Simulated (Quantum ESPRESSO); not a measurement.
GaP: single point with PBE

Crystal: GaP.

```xyz
4
Lattice="3.8417 0.0000 0.0000 -1.9209 3.3270 0.0000 0.0000 0.0000 6.3329" Properties=species:S:1:pos:R:3 pbc="T T T"
Ga    0.0000    2.2180    0.0003
Ga    1.9209    1.1090    3.1668
P     0.0000    2.2180    2.3682
P     1.9209    1.1090    5.5346
```

Measurements of this composition are mostly on another form, of space group No. 216.

```yaml
Program: Quantum ESPRESSO 7.5
Task: single point
Functional: PBE
Potentials_or_basis: SSSP 1.3 efficiency PBE
Cutoff: 952 eV
Density_cutoff: 7619 eV
k_mesh: 8 × 8 × 4
Occupations: fermi-dirac, width 0.05 eV
Spin: no spin polarisation
```

* Pressure: 2.4 GPa
* Largest force: 0.003 eV/Å
* Band gap on the k mesh: 1.37 eV, direct

Forces in eV/Å, atoms in the order of the input:
```
Ga   0.000  0.000  0.003
Ga   0.000  0.000  0.003
P    0.000  0.000 -0.003
P    0.000  0.000 -0.003
```

Levels at points of the mesh, in eV from the valence-band top:
```csv
k point,band 14,band 15,band 16,band 17,band 18,band 19,band 20,band 21,band 22,band 23
"(0.00, 0.00, 0.00)",-1.24,-1.24,-0.18,0.00,0.00,1.37,1.84,3.65,3.65,4.03
"(0.00, 0.00, -0.50)",-4.02,-0.70,-0.70,-0.70,-0.70,2.14,2.14,4.41,4.41,4.41
"(0.00, -0.50, 0.00)",-5.68,-4.21,-2.75,-2.47,-1.21,1.53,2.87,3.80,4.63,5.85
"(0.00, -0.50, -0.50)",-6.72,-2.18,-2.18,-2.11,-2.11,1.69,1.69,3.04,3.04,6.93
```

Run time: 2.4 min on 1 thread of Arm Neoverse V1 (shared host), peak memory 0.53 GiB.

A k mesh can miss the band edges.
